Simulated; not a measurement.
# What spin–orbit coupling does to the bands of YTe

```
CELL_PARAMETERS angstrom
0.00000 3.04750 3.04750
3.04750 0.00000 3.04750
3.04750 3.04750 0.00000
ATOMIC_POSITIONS crystal
Y 0.00000 0.00000 0.00000
Te 0.50000 0.50000 0.50000
```

Atoms are numbered in the order listed.

Conventional cell: a = 6.095 Å, b = 6.095 Å, c = 6.095 Å, α = 90.00°, β = 90.00°, γ = 90.00°. Around Y (atom 1) lie 6 Te at 3.05 Å. Te (atom 2) has 6 Y at 3.05 Å as nearest neighbours.

The cell is COD entry 9008769, as deposited and not checked against the literature; nothing was relaxed.

Spin polarisation is left out, and whether a magnetic state lies lower isn't shown here.

All numbers are computed: DFT, PBE, all-electron LAPW, scalar-relativistic; DFT, PBE, all-electron LAPW, Dirac equation with spin-orbit coupling.

The runs use a Γ-centred 12×12×12 k mesh, Fermi–Dirac smearing of 0.05 eV, basis error target 0.5 meV/atom, no spin polarisation.

Levels between -8 and 0 eV, each run counted from its own valence-band top where it has a gap, else its Fermi level. Scalar levels are listed once for both spins; with the coupling every spinor state is counted. Levels near the edges of the range can cross them.

Task: At Γ (0.000, 0.000, 0.000) the scalar-relativistic levels are -2.24 (×3), -0.29 (×3). What are they with spin–orbit coupling?

Result: -2.91 (×2), -1.93 (×4), -0.30 (×4), -0.25 (×2).

Task: At W (0.500, 0.250, 0.750) the scalar-relativistic levels are -4.69 (×2), -4.62. What are they with spin–orbit coupling?

Result: -5.02 (×2), -4.56 (×2), -4.46 (×2).

Run times: of two timed runs behind this (inputs of 2 atoms), the shorter took 41 s of wall time and the longer 93 s, on one thread (processor not recorded). Launch command: `dft run input.yaml --threads 1 --pin off --max-ram 2048MiB --backend cpu --events-out ev --progress --plain --runs-dir out`. The program was a development build.
